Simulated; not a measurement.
Size and volume across substitutions in Cu

All numbers below come from DFT PBEsol, scalar-relativistic, plane waves, PAW. Run with 420 eV cutoff, 18×18×6 k-mesh, Gaussian smearing of 0.10 eV, no spin polarisation.

Starting point, cell and atoms relaxed:

```
CELL_PARAMETERS angstrom
2.51980 0.00000 0.00000
-1.25990 2.18221 0.00000
0.00000 0.00000 8.23525
ATOMIC_POSITIONS crystal
Cu 0.00000 0.00000 0.00000
Cu 0.33333 0.66667 0.25000
Cu 0.00000 0.00000 0.50000
Cu 0.66667 0.33333 0.75000
```

The Cu site (4 of 4 atoms in the primitive cell) was filled with other elements, and cell and atoms were relaxed; all kept the space group, which the relaxation cannot lower (axis ratios that it leaves free still change). L is the cube root of the primitive cell's volume, r the tabulated covalent radius (Cordero; sp³ for C, low spin for Mn, Fe and Co). The settings named are the parent's; mesh and smearing follow each cell, and collinear spin was used with Co only.

```
element r (Å) V (Å³/atom) L (Å) gap (eV)  ΔH_f (eV/atom)
     Co   1.26        10.39  3.464     metal           0.006
     Cu   1.32        11.32  3.564     metal           0.005
     Fe   1.32         9.85  3.403     metal           0.032
      K   2.03        71.20  6.579     metal          -0.001
```

Energies of formation count from the elements' standard states in the same functional (gases as molecules, bromine and mercury as crystals, carbon as graphite, phosphorus as black phosphorus), at zero temperature and without zero-point motion.

Task: Estimate the volume per atom with Ag (r = 1.45 Å) from a straight line of L against r. How good is the estimate?

Result: Least squares gives L = -2.012 + 4.226 r (Å), with an rms miss of 0.111 Å, so L = 4.115 Å and V = L³/4 = 17.43 Å³/atom. The calculation gives 16.66 Å³/atom: the estimate is off by +4.6 % (0.061 Å in L), no more than the line's rms miss. One radius scale serves well here. Ag shares its group with Cu, so it has as many valence electrons, though the shells beneath differ.

Task: And its gap and formation energy?

Result: Ag is a metal, with ΔH_f = 0.005 eV/atom, within the range of this series. That is zero within the method's error.

Time and hardware: 10 of the runs behind this needed 1.3 to 60 s of wall time each (median 16 s), on 1 to 4 threads of AMD EPYC 9R45 (Zen 5), where recorded. Launch command of the longest: `dft run input.yaml --threads 1 --pin off --max-ram 2560MiB --backend cpu --events-out ev --progress --plain --runs-dir out`. Some hosts were shared, and the program was a development build.
